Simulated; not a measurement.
# RbAu: hydrostatic pressure series

All numbers below come from DFT LDA, scalar-relativistic, plane waves, PAW. Run with 420 eV cutoff, 12×12×12 k-mesh, Gaussian smearing of 0.10 eV, no spin polarisation.

Starting point, cell and atoms relaxed:

```xyz
2
Lattice="3.9024 0.0000 0.0000 0.0000 3.9024 0.0000 0.0000 0.0000 3.9024" Properties=species:S:1:pos:R:3 pbc="T T T"
Rb    1.9512    1.9512    1.9512
Au    0.0000    0.0000    0.0000
```

Cell and atoms are relaxed at each pressure within the symmetry of the start, at zero temperature, so transitions that lower the symmetry aren't seen. The k-mesh given is that at zero pressure and may differ at others. a, b and c are the lengths of the cell vectors above.

Spin–orbit coupling is left out, which can shift energies with elements as heavy as these.

```tsv
P (GPa)	V (Å³/atom)	V/V0	a (Å)	b (Å)	c (Å)
-1	31.18	1.049	3.965	3.965	3.965
0	29.71	1.000	3.902	3.902	3.902
1	28.52	0.960	3.849	3.849	3.849
4	26.17	0.881	3.741	3.741	3.741
12	22.80	0.767	3.573	3.573	3.573
25	20.06	0.675	3.424	3.424	3.424
50	17.37	0.585	3.263	3.263	3.263
90	15.13	0.509	3.116	3.116	3.116
```

Task: What bulk modulus and pressure derivative fit these points?

Result: A third-order Birch–Murnaghan fit gives B0 = 23 GPa and B0' = 5.2.

Timing: 8 of the runs behind this (inputs of 2 atoms) took 11 to 13 s of wall time each (median 12 s), on one thread of Arm Neoverse V1 or virtual AMD Turin (Zen 5). Among them: LDA cell relaxation, 11 s. The hosts were shared with other jobs. The program was a development build.
